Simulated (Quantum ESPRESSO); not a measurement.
An input for Quantum ESPRESSO 7.5 (LaS):

File pw.in:

```
&CONTROL
  calculation = 'scf'
  prefix = 'pwscf'
  outdir = './tmp'
  pseudo_dir = './pseudo'
  tprnfor = .true.
  tstress = .true.
  disk_io = 'low'
/
&SYSTEM
  ibrav = 0
  nat = 2
  ntyp = 2
  ecutwfc = 88
  nbnd = 18
  input_dft = 'vdw-df'
  occupations = 'smearing'
  smearing = 'fd'
  degauss = 0.00183747
  nspin = 2
  starting_magnetization(1) = 0.0455
  starting_magnetization(2) = 0
/
&ELECTRONS
  conv_thr = 4d-10
  electron_maxstep = 120
  mixing_beta = 0.3
  diago_david_ndim = 4
/
ATOMIC_SPECIES
La   138.9055 La.upf
S     32.0600 S.upf
CELL_PARAMETERS angstrom
   0.0000000000    2.9270000000    2.9270000000
   2.9270000000    0.0000000000    2.9270000000
   2.9270000000    2.9270000000    0.0000000000
ATOMIC_POSITIONS crystal
La     0.0000000000    0.0000000000    0.0000000000
S      0.5000000000    0.5000000000    0.5000000000
K_POINTS automatic
4 4 4 0 0 0
HUBBARD {ortho-atomic}
U La-4f 7.0
```

Potentials or basis: PseudoDojo 0.5 SR PBE standard.

Launch:

```sh
$ OMP_NUM_THREADS=1 pw.x -in pw.in > pw.out
```

Q: What does the program do with it?

A: The run stopped without a result. It printed:

pw.out:

```text
This program is part of the open-source Quantum ESPRESSO suite
     for quantum simulation of materials; please cite
         "P. Giannozzi et al., J. Phys.:Condens. Matter 21 395502 (2009);
         "P. Giannozzi et al., J. Phys.:Condens. Matter 29 465901 (2017);
         "P. Giannozzi et al., J. Chem. Phys. 152 154105 (2020);
     in publications or presentations arising from this work. More details at

     IMPORTANT: XC functional enforced from input :
     Exchange-correlation= VDW-DF
                           (   1   4   4   0   1   0   0)
     Any further DFT definition will be discarded
     Please, verify this is what you really want

     Message from routine setup:
     using ibrav=0 with symmetry is DISCOURAGED, use correct ibrav instead
     La pseudopotential contains the orbitals:  5S 5P 5D 6S
     Requested Hubbard manifold from the input: 4F

 %%%%%%%%%%%%%%%%%%%%%%%%%%%%%%%%%%%%%%%%%%%%%%%%%%%%%%%%%%%%%%%%%%%%%%%%%%%%%%
     Error in routine determine_hubbard_occ (1):
     Mismatch between the requested and available manifolds
 %%%%%%%%%%%%%%%%%%%%%%%%%%%%%%%%%%%%%%%%%%%%%%%%%%%%%%%%%%%%%%%%%%%%%%%%%%%%%%

     stopping ...
```

Timing: the Quantum ESPRESSO run behind this (2 atoms in its input) lasted 0.06 s of wall time on one thread of Arm Neoverse V2. The host was shared with other jobs.
